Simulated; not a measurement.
CuPd (Skaergaardite):

```
Pd Cu
1.0
     2.98800    0.00000    0.00000
     0.00000    2.98800    0.00000
     0.00000    0.00000    2.98800
Pd Cu
1 1
Direct
  0.50000 0.50000 0.50000
  0.00000 0.00000 0.00000
```

```yaml
Program: an electronic-structure code
Task: relaxation of cell and atoms
Functional: B3LYP
Potentials_or_basis: built-in PAW
Cutoff: "420 eV (not typed: the program's choice for these potentials)"
k_mesh: 5 × 5 × 5
Occupations: fermi-dirac, width 0.05 eV
Spin: no spin polarisation
```

At the start: volume 13.34 Å³/atom.

Question: Where does the relaxation end?

Answer: It ends after 7 steps and the volume is 14.28 Å³/atom (+7.0 %); space group Pm-3m (No. 221, to 0.05 Å).

Step by step:
```csv
step,energy change (eV),largest force (eV/Å),volume (Å³)
1,0.0000,0.0000,26.68
2,-0.0549,0.0000,28.34
3,-0.0555,0.0000,28.54
4,-0.0555,0.0000,28.57
5,-0.0573,0.0000,28.57
6,-0.0573,0.0000,28.55
7,-0.0573,0.0000,28.55
```

Final structure:
```
CELL_PARAMETERS angstrom
3.05650 0.00000 0.00000
0.00000 3.05650 0.00000
0.00000 0.00000 3.05650
ATOMIC_POSITIONS crystal
Pd 0.50000 0.50000 0.50000
Cu 0.00000 0.00000 0.00000
```

Caveat: the k mesh is coarse (spacing up to 0.42 Å⁻¹), so the values aren't converged, least of all with exact exchange; the plane-wave basis is chosen anew once the cell has moved, so the energies of steps on either side of that aren't comparable; the PAW data sets come from PBE, with cores solved anew for the run's functional, which leaves a small shift of forces and pressure.

The B3LYP cell relaxation behind this (2 atoms in its input) took 55 s on one NVIDIA H100 GPU, with 2 threads of AMD EPYC 7R13 (Zen 3). The host was shared, and the program was a development build.
